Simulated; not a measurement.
# NaMgF3 (Pm-3m): reference runs

Aim: a first look at NaMgF3 with PBE, on the cell as given and on a disturbed one.

Program: an electronic-structure code. These are calculated values, not measurements. Logs are shortened: lines on timing, memory, paths and dates and some standing lists are left out, and cuts for length are marked.

## (1) The structure

It takes space group Pm-3m (No. 221, cubic). Conventional cell: a = 3.951 Å, b = 3.951 Å, c = 3.951 Å, α = 90.00°, β = 90.00°, γ = 90.00°. Mg (site symmetry m-3m) has 6 F at 1.98 Å as nearest neighbours. Na (site symmetry m-3m) has 12 F at 2.79 Å as nearest neighbours. Around F (site symmetry 4/mmm) lie 2 Mg at 1.98 Å.

The cell comes from a database or a generator and needn't be the stable form of this composition.

## (2) Single point, PBE

input.yaml

```yaml
crystal:
  lattice:
    - [3.950839, 0.0, 0.0]
    - [0.0, 3.950839, 0.0]
    - [0.0, 0.0, 3.950839]
  atoms:
    - { symbol: Mg, position: [0.5, 0.5, 0.5] }
    - { symbol: Na, position: [0.0, 0.0, 0.0] }
    - { symbol: F, position: [0.0, 0.5, 0.5] }
    - { symbol: F, position: [0.5, 0.0, 0.5] }
    - { symbol: F, position: [0.5, 0.5, 0.0] }
hamiltonian:
  xc: pbe
  pseudopotentials: { kind: paw }
kpoints:
  mp_grid: { grid: [7, 7, 7] }
scf:
  occupations: { method: fermi_dirac, width: 0.05 }
output:
  forces: true
  stress: true
  eigenvalues: true
  write_density: true
  write_potential: true
  elf: true
  volumetric_format: npy
```

Potentials or basis: built-in PAW.

On the command line:

```sh
dft run input.yaml --threads 2 --pin off --max-ram 5120MiB --backend cpu --events-out ev --progress --plain --runs-dir out
```

Output:

```text
Warning: RAYON_NUM_THREADS=2 ignored (pool sized by the plan → 2); use --threads N
Engine: dft, aarch64-unknown-linux-gnu
Pseudopotentials: kind: paw
Pseudopotential: Mg, paw, valence charge 10, recommended cutoff 420 eV (normal), Mg.paw
Pseudopotential: Na, paw, valence charge 9, recommended cutoff 420 eV (normal), Na.paw
Pseudopotential: F, paw, valence charge 7, recommended cutoff 420 eV (normal), F.paw
Functional definition: PBE
  parameter kappa = 0.804
  parameter beta = 0.06672455060314922
  exchange = pbe_x(kappa = kappa, mu = beta*pi^2/3)
  correlation = pbe_c(beta = beta)
Crystal: 5 atoms, lattice volume = 61.669 Å³
Basis set: ecut = 420 eV, 1213 PW (Γ), exchange–correlation on 54×54×54 points (8 copies of the dense FFT grid, shifted against one another)
Bands: 25, of which v1, the nominal top of the filled ones, is band 20 counted from 1 (19 counted from 0)
Symmetry: 48 space group operations
Space group: Pm-3m (ITA 221), of the structure as read, at distance tolerance 4.0e-5 Å
k-points: 20 of 343
Non-local potential: Mg, projectors of the file, l = 0: 3, l = 1: 2, l = 2: 1
Non-local potential: Na, projectors of the file, l = 0: 3, l = 1: 2, l = 2: 1
Non-local potential: F, projectors of the file, l = 0: 2, l = 1: 2, l = 2: 1
PAW form: soft (Blöchl's): semilocal exchange-correlation on the pseudo side does not see the compensation charge
PAW one-centre angular grid: Mg, 110 points (default); XC on 64 Gauss nodes
PAW one-centre angular grid: Na, 110 points (default); XC on 64 Gauss nodes
PAW one-centre angular grid: F, 110 points (default); XC on 64 Gauss nodes
Initial density: superposition of atomic densities (neutral atoms: chi_scale 0, normalization atom), corrected by the library's trained network
Initial wavefunctions: pseudopotential atomic-orbital guess
Functional: x = pbe(κ = 0.804, μ = 0.2195149727645171), c = pbe(β = 0.06672455060314922)
SCF iter   1: F=—  HF=-5842.912241 eV  |F-HF|=—  |Δ(HF+E_count)|=         —  Δρ=6.11e-4  dr2=9.08e-5  ethr=1.77e-3  ⟨swp⟩=6.0  Hψ=2294  notcnv=0
preconditioner: auto → Resta (q_TF=auto, 2.538 Å⁻¹)  ε∞=2.5  [insulator: Δε(μ)=5.961 eV  Ē_g=21.052 eV  σ=0.050 eV  W_gap=1.00  n_scr=18 (ndim 8)  ℏωp=25.9 eV  f_vac=0.129  D(μ)=0.00/eV (n_scr^D=0)  ε∞_Penn≈2.5]
SCF iter   2: F=—  HF=-5842.911752 eV  |F-HF|=—  |Δ(HF+E_count)|=   4.89e-4  Δρ=2.63e-4  dr2=1.54e-5  ethr=2.27e-7  ⟨swp⟩=3.0  Hψ=1183  notcnv=0
SCF iter   3: F=—  HF=-5842.911833 eV  |F-HF|=—  |Δ(HF+E_count)|=   8.10e-5  Δρ=1.41e-4  dr2=5.73e-6  ethr=3.85e-8  ⟨swp⟩=2.0  Hψ=761  notcnv=0
SCF iter   4: F=—  HF=-5842.911870 eV  |F-HF|=—  |Δ(HF+E_count)|=   3.71e-5  Δρ=2.64e-5  dr2=2.80e-7  ethr=1.43e-8  ⟨swp⟩=2.0  Hψ=876  notcnv=0  defer=1
iter 5 did not close the SCF: its close was put off for the readings that it lacked (scf_convergence_deferred on its scf_iter line)
SCF iter   5: F=-5842.911870 eV  HF=-5842.911870 eV  |F-HF|=1.24e-8  |Δ(HF+E_count)|=   6.82e-8  Δρ=1.40e-5  dr2=6.08e-8  ethr=7.00e-10  ⟨swp⟩=2.0  Hψ=880  notcnv=0  defer=1
SCF iter   6: F=-5842.911870 eV  HF=-5842.911870 eV  |F-HF|=1.17e-8  |Δ(HF+E_count)|=   2.81e-8  Δρ=2.81e-6  dr2=1.24e-9  ethr=1.52e-10  ⟨swp⟩=8.8  Hψ=3147  notcnv=0
SCF 1 converged in 6 iterations: F = -5842.911870 eV  dr2 = 1.24e-9
SCF converged after 6 iterations
Free energy (F): -5842.911870 eV
Harris-Foulkes:  -5842.911870 eV  (|F-HF|=1.17e-8)
Internal energy: -5842.911870 eV  (E = F + TS)
E sigma→0 (E₀):  -5842.911870 eV
Fermi energy:    4.585262 eV
--- Per-component energies (eV) ---
  E_band       = -665.820362
  E_kinetic    = 821.379616
  E_local      = -4508.621491  (includes V_loc(G=0)·N_el)
  E_nonlocal   = 430.066634
  E_hartree    = 1627.540285
  E_xc         = -310.230463
  E_vxc        = -397.994643  (∫ρ·V_xc dr)
  E_paw        = -1157.262372  (= ΣΔE_a)
  E_vpaw       = -265.736356  (= ΣTr[D̂ρ^β])
  E_aug_tail   = 0.006153  (compensation charges beyond the density's cutoff)
  E_ewald      = -2745.790231
  E_smearing   = -0.000000  (= −TS)
  E_closure    = -0.000000  (closes the sum)
  Σ components = -5842.911870   (vs F -5842.911870, Δ=0.00e0)
--- Forces (eV/Å), atoms counted from 1 ---
  atom   1  Mg     0.00000000    -0.00000000    -0.00000000
  atom   2  Na    -0.00000000     0.00000000     0.00000000
  atom   3  F      0.00000000    -0.00000000     0.00000000
  atom   4  F      0.00000000    -0.00000000     0.00000000
  atom   5  F      0.00000000     0.00000000     0.00000000
  max |Σ_I F_I| component: 5.35e-29 eV/Å
--- Stress (GPa, compression-positive) ---
        0.225395      -0.000000       0.000000
        0.000000       0.225395       0.000000
        0.000000       0.000000       0.225395
  P = ⅓ Tr σ = 0.2254 GPa (2.254 kbar)
--- Band table (eV; the first three rows and the last of 20) ---
  k-point 0: bands = ["-69.0711", "-46.8433", "-35.8356", "-35.8356", "-35.8356", "-18.7478", "-18.7478", "-18.7478", "-18.7250", "-17.9764", "-17.9764", "-1.0737", "-1.0737", "-1.0737", "0.8951", "0.8951", "0.8951", "1.0918", "1.0918", "1.0918", "7.4664", "14.8161", "15.0574", "15.0574", "16.9014"]
  k-point 1: bands = ["-69.0711", "-46.8433", "-35.8372", "-35.8356", "-35.8356", "-18.8098", "-18.7475", "-18.7475", "-18.6320", "-17.9958", "-17.9749", "-1.0441", "-1.0231", "-1.0231", "0.8508", "0.8508", "0.8578", "0.8850", "1.0621", "1.0621", "7.8074", "14.1543", "15.1074", "15.2985", "16.7599"]
  k-point 2: bands = ["-69.0711", "-46.8431", "-35.8407", "-35.8355", "-35.8355", "-18.8571", "-18.7469", "-18.7469", "-18.4998", "-18.0548", "-17.9714", "-0.9369", "-0.8938", "-0.8938", "0.4106", "0.7013", "0.7013", "0.7761", "1.0299", "1.0299", "8.6981", "12.7781", "15.7168", "15.8983", "16.5228"]
  k-point 19: bands = ["-69.0709", "-46.8425", "-35.8430", "-35.8430", "-35.8430", "-18.7640", "-18.7577", "-18.7577", "-18.1603", "-18.1289", "-18.1289", "-2.3172", "-0.6436", "-0.6052", "-0.6052", "0.3478", "0.3478", "1.4695", "1.4695", "1.4964", "11.7967", "13.5694", "14.1290", "14.1290", "15.1155"]
```

rho_z.tsv:

```text
# z_ang	rho[e/angstrom^3]
# format = dft-planar-average/11
# lattice	3.950839000	0.000000000	0.000000000
# lattice	0.000000000	3.950839000	0.000000000
# lattice	0.000000000	0.000000000	3.950839000
# sites	5
# site	12	1.975419500	1.975419500	1.975419500
# site	11	0.000000000	0.000000000	0.000000000
# site	9	0.000000000	1.975419500	1.975419500
# site	9	1.975419500	0.000000000	1.975419500
# site	9	1.975419500	1.975419500	0.000000000
0.000000	1.300701e0
0.146327	1.157659e0
0.292655	8.124506e-1
0.438982	4.531343e-1
0.585309	2.245204e-1
0.731637	1.277328e-1
[... 19 lines left out ...]
3.658184	8.124506e-1
3.804512	1.157659e0
```

v_z.tsv:

```text
# z_ang	v_es[eV]	v_tot[eV]
# format = dft-planar-average/11
# xc	pbe
# density_cutoff_ev	1680
# datasets	Mg=:simpson_from_first_knot:soft	Na=:simpson_from_first_knot:soft	F=:simpson_from_first_knot:soft
# lattice	3.950839000	0.000000000	0.000000000
# lattice	0.000000000	3.950839000	0.000000000
# lattice	0.000000000	0.000000000	3.950839000
# sites	5
# site	12	1.975419500	1.975419500	1.975419500
# site	11	0.000000000	0.000000000	0.000000000
# site	9	0.000000000	1.975419500	1.975419500
# site	9	1.975419500	0.000000000	1.975419500
# site	9	1.975419500	1.975419500	0.000000000
0.000000	-1.467451e0	-1.105244e1
0.146327	-8.824271e-1	-1.029396e1
0.292655	8.199025e-1	-8.106137e0
0.438982	3.061018e0	-5.176641e0
0.585309	5.219959e0	-2.215334e0
0.731637	6.472642e0	-3.322606e-1
[... 19 lines left out ...]
3.658184	8.199025e-1	-8.106137e0
3.804512	-8.824271e-1	-1.029396e1
```

Run time: 1.4 s. Hardware: 2 threads of Arm Neoverse V1, shared host; peak memory 0.31 GiB.

What came out:

| Item | Value |
| --- | --- |
| Free energy | -5842.9119 eV |
| Pressure | 0.2 GPa |
| Band gap on the k mesh | 5.97 eV, indirect (least direct gap 6.37 eV) |

Caveat: odd divisions of the mesh miss points on the zone boundary, where band edges often lie, so the gap on the mesh can be too wide; the pressure holds a Pulay correction of +0.5 GPa for the finite cutoff.

## (3) Single point, PBE (atoms moved at random, drawn with an rms of 0.05 Å)

input.yaml

```yaml
crystal:
  lattice:
    - [3.950839, 0.0, 0.0]
    - [0.0, 3.950839, 0.0]
    - [0.0, 0.0, 3.950839]
  atoms:
    - { symbol: Mg, position: [0.482108, 0.500567, 0.516623] }
    - { symbol: Na, position: [0.008072, 0.006379, -0.004366] }
    - { symbol: F, position: [-0.004879, 0.500273, 0.506495] }
    - { symbol: F, position: [0.506393, -0.001586, 0.498559] }
    - { symbol: F, position: [0.503142, 0.508179, -0.00307] }
hamiltonian:
  xc: pbe
  pseudopotentials: { kind: paw }
kpoints:
  mp_grid: { grid: [7, 7, 7] }
scf:
  occupations: { method: fermi_dirac, width: 0.05 }
output:
  forces: true
  stress: true
  eigenvalues: true
```

Potentials or basis: built-in PAW.

On the command line:

```sh
dft run input.yaml --threads 2 --pin off --max-ram 5120MiB --backend cpu --events-out ev --progress --plain --runs-dir out
```

Output:

```text
Warning: RAYON_NUM_THREADS=2 ignored (pool sized by the plan → 2); use --threads N
[... 8 set-up lines as earlier in the session ...]
[... 47 lines left out ...]
  E_closure    = -0.000000  (closes the sum)
  Σ components = -5842.853088   (vs F -5842.853088, Δ=0.00e0)
--- Forces (eV/Å), atoms counted from 1 ---
  atom   1  Mg     0.64080417    -0.02298678    -0.79605976
  atom   2  Na    -0.10658676    -0.02542687     0.05088663
  atom   3  F     -0.20980500    -0.05207535    -0.01394239
  atom   4  F     -0.17440273     0.18675518     0.02598737
  atom   5  F     -0.14995495    -0.08625681     0.73318828
  max |Σ_I F_I| component: 6.01e-5 eV/Å
--- Stress (GPa, compression-positive) ---
        0.550180       0.033939       0.104153
        0.033939       0.146291       0.010894
        0.104153       0.010894       1.095117
  P = ⅓ Tr σ = 0.5972 GPa (5.972 kbar)
--- Band table (eV; the first three rows and the last of 172) ---
  k-point 0: bands = ["-69.0642", "-46.8516", "-35.8314", "-35.8286", "-35.8282", "-18.7606", "-18.7565", "-18.7554", "-18.7207", "-17.9816", "-17.9665", "-1.0713", "-1.0639", "-1.0623", "0.8871", "0.8945", "0.8968", "1.0870", "1.0931", "1.0948", "7.4574", "14.7794", "15.0410", "15.0433"]
  k-point 1: bands = ["-69.0641", "-46.8516", "-35.8329", "-35.8286", "-35.8282", "-18.8159", "-18.7564", "-18.7555", "-18.6338", "-17.9990", "-17.9673", "-1.0414", "-1.0185", "-1.0069", "0.8319", "0.8465", "0.8666", "0.8903", "1.0630", "1.0648", "7.7980", "14.1285", "15.0754", "15.2836"]
  k-point 2: bands = ["-69.0641", "-46.8515", "-35.8363", "-35.8285", "-35.8281", "-18.8630", "-18.7558", "-18.7549", "-18.5017", "-18.0578", "-17.9648", "-0.9415", "-0.8883", "-0.8706", "0.4128", "0.6827", "0.6945", "0.7904", "1.0304", "1.0362", "8.6876", "12.7576", "15.6711", "15.8685"]
  k-point 171: bands = ["-69.0641", "-46.8513", "-35.8366", "-35.8324", "-35.8295", "-18.8579", "-18.7702", "-18.7572", "-18.3343", "-18.1294", "-17.9949", "-1.3101", "-0.5289", "-0.3705", "-0.2382", "0.1148", "0.6785", "0.8399", "1.0657", "1.0780", "10.2793", "11.7425", "15.2608", "15.3475"]
```

Run time: 12 s. Hardware: 2 threads of Arm Neoverse V1, shared host; peak memory 0.5 GiB.

What came out:

```
Free energy            : -5842.8531 eV
Pressure               : 0.6 GPa
Largest force          : 1.022 eV/Å
Band gap on the k mesh : 5.96 eV, indirect (least direct gap 6.36 eV)
```

Forces on the atoms (eV/Å):
```
Mg   0.641 -0.023 -0.796
Na  -0.107 -0.025  0.051
F   -0.210 -0.052 -0.014
F   -0.174  0.187  0.026
F   -0.150 -0.086  0.733
```

Caveat: odd divisions of the mesh miss points on the zone boundary, where band edges often lie, so the gap on the mesh can be too wide; the pressure holds a Pulay correction of +0.5 GPa for the finite cutoff. A k mesh can miss the band edges.
